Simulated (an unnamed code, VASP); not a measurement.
# PbO in two plane-wave programs, part 2 of 2

Wanted: the spread between two codes on one cell, functional and k mesh. The cell is taken from a series of runs on this material, whose earlier steps may have relaxed, scaled, displaced or heated it; both programs get it as it stands.

VASP 6.6.1 and the unnamed code.

So far. Step 2 (VASP: single point, HSE06 with D3(BJ)): The run ends at a pressure of -4.68 GPa, with forces up to 0.67 eV/Å.

### Step 3. The unnamed code: single point, HSE06 with D3(BJ)

Level of this step: the unnamed code beside VASP: Kohn-Sham DFT, plane waves, HSE06 with D3(BJ) (unnamed code).

Unnamed-code runs on PAW files that the input asks for by source.

The same cell, functional and mesh now go to the unnamed code, which takes its cutoff from its data sets.

Contents of input.yaml:

```yaml
crystal:
  lattice:
    - [0.0, 0.0, 5.4517]
    - [5.79079, 0.0, 0.0]
    - [0.0, 5.50512, 0.0]
  atoms:
    - { symbol: Pb, position: [0.752484, 0.474081, 0.2605315089] }
    - { symbol: Pb, position: [0.752484, 0.974081, 0.7394684911] }
    - { symbol: Pb, position: [0.252484, 0.525919, 0.7394684911] }
    - { symbol: Pb, position: [0.252484, 0.025919, 0.2605315089] }
    - { symbol: O, position: [0.86705, 0.115667, 0.3750339088] }
    - { symbol: O, position: [0.86705, 0.615667, 0.6249660912] }
    - { symbol: O, position: [0.36705, 0.384333, 0.3750339088] }
    - { symbol: O, position: [0.36705, 0.884333, 0.6249660912] }
kpoints:
  mp_grid: { grid: [2, 2, 2] }
hamiltonian:
  xc: hse06
  pseudopotentials: { kind: paw, source: dft }
  dispersion: d3bj
scf:
  occupations: { method: fixed }
  n_extra_bands: 6
  lower_state_search: "off"
  convergence: { dr2_threshold: 1.0e-09 }
output:
  eigenvalues: true
```

Launch:

```
dft run input.yaml --threads 8 --pin off --max-ram 18432MiB --backend cpu --events-out ev --progress --plain --runs-dir out
```

Numbers of over 12 decimals in the logs are rounded to 6 here.

The program printed:

```text
scf.n_extra_bands = 6 over 56 filled bands (N_el = 112.0): the run solves 62 bands
exact exchange: scf.exx.singularity resolves to wigner_seitz, which cuts the screened interaction at the faces of the exchange supercell's Wigner-Seitz cell, so that each pair interacts once, at the shortest of its separations (the periodic images that this leaves out come, for a point-like exchange hole, to about 0.002 eV on a filled level). The cut falls within the interaction's reach, and what an exchange supercel [...]
Engine: dft, aarch64-unknown-linux-gnu
Pseudopotentials: kind: paw
Pseudopotential: Pb, paw, valence charge 22, recommended cutoff 580 eV (normal), Pb.paw
Pseudopotential: O, paw, valence charge 6, recommended cutoff 930 eV (normal), O.paw
Functional definition: HSE06
  parameter a = 0.25
  parameter omega = 0.11/bohr
  exchange = pbe_x - a*pbe_x_sr(omega) + a*exact_x_sr(omega)
  correlation = pbe_c
davidson cushion auto → on  (no smearing: the cushion is to keep the highest requested band from converging to the state above it; pin scf.eigensolver.cushion to override)
Crystal: 8 atoms, lattice volume = 173.795 Å³
Basis set: ecut = 930 eV, 11201 PW (Γ)
Bands: 62, of which v1, the nominal top of the filled ones, is band 56 counted from 1 (55 counted from 0)
Symmetry: 4 space group operations
Space group: Pca21 (ITA 29), of the structure as read, at distance tolerance 5.6e-5 Å
k-points: 8
Non-local potential: Pb, projectors of the file, l = 0: 3, l = 1: 3, l = 2: 3, l = 3: 2
Non-local potential: O, projectors of the file, l = 0: 2, l = 1: 2, l = 2: 1
PAW form: soft (Blöchl's): semilocal exchange-correlation on the pseudo side does not see the compensation charge
PAW frozen core: Pb, regenerated for the run's functional, and the local potential with it (the file was generated under x = pbe(κ = 0.804, μ = 0.219515), c = pbe(β = 0.066725))
PAW frozen core: O, regenerated for the run's functional, and the local potential with it (the file was generated under x = pbe(κ = 0.804, μ = 0.219515), c = pbe(β = 0.066725))
PAW one-centre angular grid: Pb, 590 points (default); XC on 64 Gauss nodes
PAW one-centre angular grid: O, 110 points (default); XC on 64 Gauss nodes
Initial density: superposition of atomic densities (chi_scale 0.1, normalization cell, long waves kept (reshape's long-wave potential 0.16 eV rms))
Initial wavefunctions: pseudopotential atomic-orbital guess
Functional: x = pbe(κ = 0.804, μ = 0.219515), c = pbe(β = 0.066725), warm-up for x = pbe(κ = 0.804, μ = 0.219515) + 0.25 (exact − pbe) at short range (hse, ω = 0.207870 Å⁻¹), c = pbe(β = 0.066725); HSE06 as pw.x's `hse` composes it (authors' and Libxc's form: `xc: wpbeh`)
SCF iter   1: F=—  HF=-63443.830269 eV  |F-HF|=—  |Δ(HF+E_count)|=         —  Δρ=4.26e-2  dr2=3.51e0  ethr=1.00e-1  ⟨swp⟩=3.6  Hψ=1287  notcnv=0
preconditioner: auto → none  [insulator: Δε(μ)=2.713 eV  Ē_g=15.007 eV  n_scr=44 (ndim 8)  ℏωp=25.2 eV  f_vac=0.014]
SCF iter   2: F=—  HF=-63443.339041 eV  |F-HF|=—  |Δ(HF+E_count)|=   4.91e-1  Δρ=3.73e-2  dr2=1.52e0  ethr=3.14e-3  ⟨swp⟩=3.6  Hψ=1370  notcnv=0  defer=1
SCF iter   3: F=—  HF=-63443.191968 eV  |F-HF|=—  |Δ(HF+E_count)|=   1.47e-1  Δρ=1.62e-2  dr2=6.28e-1  ethr=1.36e-3  ⟨swp⟩=3.1  Hψ=1251  notcnv=0
SCF iter   4: F=—  HF=-63443.104833 eV  |F-HF|=—  |Δ(HF+E_count)|=   8.71e-2  Δρ=6.93e-3  dr2=9.33e-2  ethr=5.61e-4  ⟨swp⟩=2.6  Hψ=1104  notcnv=0
iter 5 solved again at ethr=5.15e-6 eV; its pass at ethr=8.33e-5 eV (dr2=5.77e-3 eV) is discarded
SCF iter   5: F=—  HF=-63443.097928 eV  |F-HF|=—  |Δ(HF+E_count)|=   6.91e-3  Δρ=1.76e-3  dr2=5.75e-3  ethr=5.15e-6  ⟨swp⟩=2.6  Hψ=2249  notcnv=0
SCF iter   6: F=-63443.098249 eV  HF=-63443.098185 eV  |F-HF|=6.35e-5  |Δ(HF+E_count)|=   2.58e-4  Δρ=3.80e-4  dr2=1.25e-4  ethr=5.13e-6  ⟨swp⟩=3.0  Hψ=1194  notcnv=0
SCF 1 stopped early in 6 iterations: F = -63443.098249 eV  dr2 = 1.25e-4
  greatest PAW one-centre occupation: 1.000 electrons in one spin orbital (limit 2), on the Pb atom at site 2 (counted from 0), in its partial waves of l = 0
Initial density: handed on by an earlier stage of this run
Initial wavefunctions: those handed on with the density
Functional: x = pbe(κ = 0.804, μ = 0.219515) + 0.25 (exact − pbe) at short range (hse, ω = 0.207870 Å⁻¹), c = pbe(β = 0.066725); HSE06 as pw.x's `hse` composes it (authors' and Libxc's form: `xc: wpbeh`)
Exchange kernel: α = 0.2500, screened, ω = 0.2079 Å⁻¹, Wigner–Seitz truncation, v(0) = 953.4080 eV·Å³, q-mesh 2×2×2, nearest image of the exchange supercell L = 10.90 Å, pair-density grid 40×40×40, without the augmentation charges, whose exchange is taken in its separable form by FFT convolution over the k-point mesh (sized by the pseudopotential files, 60×60×60 at the most), smooth part of the exact exchange by density-matrix convolution
Frozen-core exchange: fock
SCF iter   1: F=—  HF=-63452.902862 eV  |F-HF|=—  |Δ(HF+E_count)|=         —  Δρ=8.95e-3  dr2=1.63e-1  ethr=1.12e-6  ⟨swp⟩=6.1  Hψ=2495  notcnv=0
preconditioner: auto → none  [insulator: Δε(μ)=3.290 eV  Ē_g=16.724 eV  n_scr=44 (ndim 8)  ℏωp=25.2 eV  f_vac=0.109]
SCF iter   2: F=—  HF=-63452.856030 eV  |F-HF|=—  |Δ(HF+E_count)|=   4.68e-2  Δρ=2.26e-3  dr2=9.42e-3  ethr=1.12e-6  ⟨swp⟩=4.2  Hψ=2013  notcnv=0
SCF iter   3: F=—  HF=-63452.891983 eV  |F-HF|=—  |Δ(HF+E_count)|=   3.60e-2  Δρ=1.36e-3  dr2=2.45e-3  ethr=1.12e-6  ⟨swp⟩=4.0  Hψ=1631  notcnv=0
SCF iter   4: F=—  HF=-63452.891275 eV  |F-HF|=—  |Δ(HF+E_count)|=   7.08e-4  Δρ=2.14e-4  dr2=1.19e-4  ethr=1.12e-6  ⟨swp⟩=3.0  Hψ=1380  notcnv=0
SCF iter   5: F=—  HF=-63452.891919 eV  |F-HF|=—  |Δ(HF+E_count)|=   6.44e-4  Δρ=1.91e-4  dr2=6.11e-5  ethr=5.36e-8  ⟨swp⟩=4.0  Hψ=1661  notcnv=0
SCF iter   6: F=-63452.891903 eV  HF=-63452.891904 eV  |F-HF|=3.79e-7  |Δ(HF+E_count)|=   1.54e-5  Δρ=1.78e-5  dr2=1.88e-6  ethr=5.33e-8  ⟨swp⟩=3.0  Hψ=1194  notcnv=0
SCF 2 stopped early in 6 iterations: F = -63452.891903 eV  dr2 = 1.88e-6
hybrid outer 1: dexx = +4.325e-2 eV, tail = 3.11e-5 eV
Exchange kernel: α = 0.2500, screened, ω = 0.2079 Å⁻¹, Wigner–Seitz truncation, v(0) = 953.4080 eV·Å³, q-mesh 2×2×2, nearest image of the exchange supercell L = 10.90 Å, pair-density grid 40×40×40, without the augmentation charges, whose exchange is taken in its separable form by FFT convolution over the k-point mesh (sized by the pseudopotential files, 60×60×60 at the most), smooth part of the exact exchange by density-matrix convolution
Frozen-core exchange: fock
SCF iter   1: F=—  HF=-63452.892250 eV  |F-HF|=—  |Δ(HF+E_count)|=         —  Δρ=3.94e-5  dr2=2.50e-6  ethr=1.39e-7  ⟨swp⟩=3.2  Hψ=1270  notcnv=0
preconditioner: auto → none  [insulator: Δε(μ)=3.254 eV  Ē_g=16.672 eV  n_scr=44 (ndim 8)  ℏωp=25.2 eV  f_vac=0.120]
SCF iter   2: F=—  HF=-63452.892249 eV  |F-HF|=—  |Δ(HF+E_count)|=   4.06e-7  Δρ=1.56e-5  dr2=4.05e-7  ethr=1.92e-9  ⟨swp⟩=3.1  Hψ=1463  notcnv=0
SCF iter   3: F=—  HF=-63452.892251 eV  |F-HF|=—  |Δ(HF+E_count)|=   1.29e-6  Δρ=7.23e-6  dr2=9.89e-8  ethr=2.11e-10  ⟨swp⟩=4.8  Hψ=1350  notcnv=0  defer=4
iter 4 solved again at ethr=1.00e-12 eV; its pass at ethr=7.99e-11 eV (dr2=9.17e-10 eV) is discarded
SCF iter   4: F=—  HF=-63452.892251 eV  |F-HF|=—  |Δ(HF+E_count)|=   2.77e-8  Δρ=1.41e-6  dr2=7.84e-9  ethr=4.49e-12 (applied; sched 1.00e-12)  ⟨swp⟩=3.0  Hψ=2474  notcnv=0
SCF iter   5: F=—  HF=-63452.892251 eV  |F-HF|=—  |Δ(HF+E_count)|=   6.51e-8  Δρ=2.38e-6  dr2=1.08e-8  ethr=5.69e-12 (applied; sched 1.00e-12)  ⟨swp⟩=5.5  Hψ=1465  notcnv=0
SCF iter   6: F=-63452.892251 eV  HF=-63452.892251 eV  |F-HF|=3.35e-10  |Δ(HF+E_count)|=   2.77e-9  Δρ=5.32e-7  dr2=9.78e-10  ethr=5.33e-12 (applied; sched 1.00e-12)  ⟨swp⟩=3.0  Hψ=1389  notcnv=0
SCF 3 converged in 6 iterations: F = -63452.892251 eV  dr2 = 9.78e-10
  greatest PAW one-centre occupation: 1.000 electrons in one spin orbital (limit 2), on the Pb atom at site 3 (counted from 0), in its partial waves of l = 0
hybrid outer 2: dexx = +1.762e-6 eV, tail = 6.52e-9 eV, Δε = 6.16e-4 eV (about 8.44e-6 eV left of the loop's levels)
hybrid SCF converged: 2 outer / 12 inner (+6 warm-up), last move |dexx| = 1.76e-6 eV, tail = 6.52e-9 eV
Stability not checked: this state was not tested for a lower state beside it, because the functional holds exact exchange (a hybrid, or Hartree-Fock), whose exchange loop this test does not read (fock_operator; see scf.lower_state_search)
Free energy (F): -63452.892251 eV
Frozen-core exchange: fock
Harris-Foulkes:  -63452.892251 eV  (|F-HF|=3.35e-10)
Internal energy: -63452.892251 eV  (E = F + TS)
E sigma→0 (E₀):  -63452.892251 eV
Fermi energy:    7.834060 eV
--- Per-component energies (eV) ---
  E_band       = -3219.278887
  E_kinetic    = 4170.133740
  E_local      = -24393.695326  (includes V_loc(G=0)·N_el)
  E_nonlocal   = 5905.604118
  E_hartree    = 7997.970255
  E_xc         = -1048.192982
  E_vxc        = -1281.265648  (∫ρ·V_xc dr)
  E_exx        = -438.053937  (= α·E_x^exact, valence–valence)
  E_paw        = -42483.962394  (= ΣΔE_a)
  E_vpaw       = -2739.888491  (= ΣTr[D̂ρ^β])
  E_aug_tail   = -0.000010  (compensation charges beyond the density's cutoff)
  E_ewald      = -13153.393496
  E_disp       = -2.335475  (pairwise vdW)
  E_core_change = -6.966742  (= ΣΔE_core)
  E_smearing   = -0.000000  (= −TS)
  E_closure    = -0.000000  (closes the sum)
  Σ components = -63452.892251   (vs F -63452.892251, Δ=0.00e0)
--- Band table (eV; the first three rows and the last of 8) ---
  k-point 0: bands = [... 52 lower, 6.3751, 6.4874, 6.9599, 7.8341, 11.3504, 11.6008, 12.4996, 13.4845, ... 2 higher]
  k-point 1: bands = [... 52 lower, 6.6554, 7.2363, 7.2804, 7.5697, 11.7602, 11.7659, 12.6927, 13.4775, ... 2 higher]
  k-point 2: bands = [... 52 lower, 6.4142, 6.4142, 7.1560, 7.1560, 12.6853, 12.6853, 12.9428, 12.9428, ... 2 higher]
  k-point 7: bands = [... 52 lower, 7.0511, 7.0511, 7.0511, 7.0511, 11.0885, 11.0885, 11.0885, 11.0885, ... 2 higher]
```

Wall time 54 s (8 threads of Arm Neoverse V1, shared host); peak memory 10 GiB.

### Step 4. Comparison

Known differences besides the potentials themselves: exact exchange at q = 0 is treated differently, which shows on coarse meshes; VASP keeps PBE cores, the unnamed code makes them for the functional; fixed occupations in the unnamed code, narrow Gaussian smearing in VASP; the data sets hold 112 valence electrons in the unnamed code (on PAW files that the input asks for by source) and 80 in VASP; the cutoff is 930 eV in the unnamed code and 520 eV in VASP; VASP takes a coarser grid for exact exchange (PRECFOCK = Fast). Total energies have different zeros and are not compared.

Compared:

```csv
quantity,unnamed code,VASP,difference
gap on the k mesh (eV),3.254,3.249,+0.006
```

A gap on the mesh is an upper bound, since the band edges may lie between its points; neither run holds spin-orbit coupling, which can move the band edges of a compound of Pb.

### Step 5. Results

| Quantity | Value |
| --- | --- |
| difference in gap on the k mesh (single point, HSE06 with D3(BJ)) | 0.0056 eV |

In words: The difference in gap on the k mesh is 0.0056 eV (single point, HSE06 with D3(BJ)), within the 0.08 eV picked in this series as the mark of a large difference. The data sets hold unlike numbers of valence electrons (112 in the unnamed code and 80 in VASP), so part of the differences may come from the potentials. Such differences can come from data sets, numerical settings and the points named under the comparisons, not from the functional's error against experiment.

[Lines on the potential files, build, host, timing and source positions are cut from VASP's logs without a mark.]

[Logs are printed without paths, hosts, clocks, repeated set-up lines and the standing remarks that a program may print on its own settings, such as how far it seeks lower states.]

[Hosts, paths, dates, database ids (printed as entryN), source tags and the programs' standing remarks are cut or masked in the printed files.]

[VASP runs that did not converge can be left out without a line of their own.]
